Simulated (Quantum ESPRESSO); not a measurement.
Crystal: TiAu.

```
CELL_PARAMETERS angstrom
2.98648 0.00000 0.00000
-1.49324 2.58636 0.00000
0.00000 0.00000 4.55402
ATOMIC_POSITIONS crystal
Au 0.33333 0.66667 0.50000
Ti 0.00000 0.00000 0.00000
```

Measurements of this composition are mostly on another form, of space group No. 51.

Base run:

```yaml
Program: Quantum ESPRESSO 7.5
Functional: PBEsol
Potentials_or_basis: PseudoDojo 0.4.1 SR PBEsol standard
Cutoff: 1143 eV
Density_cutoff: 4572 eV
k_mesh: 10 × 10 × 6
Occupations: fermi-dirac, width 0.05 eV
Spin: no spin polarisation
```

Its results: band gap on the k mesh none (metal or under the smearing width); pressure -7.4 GPa.

The run is repeated on the same cell with these changes: potentials or basis from PseudoDojo 0.4.1 SR PBEsol standard to PseudoDojo 0.4 FR PBEsol standard; spin from no spin polarisation to spin-orbit coupling, no magnetisation. What comes out?

Band gap on the k mesh none (metal or under the smearing width); pressure -8.0 GPa.

Caveats: spin-orbit coupling is left out, which moves the levels of the heavy elements (some runs).

Wall times with 2 atoms in the input: PBEsol band structure, 29 s; PBEsol band structure with spin-orbit coupling, 2.3 min. They ran on 2 MPI ranks of Intel Xeon 6975P-C (Granite Rapids). The times give a sense of scale, and aren't a controlled comparison. The hosts were shared with other jobs.
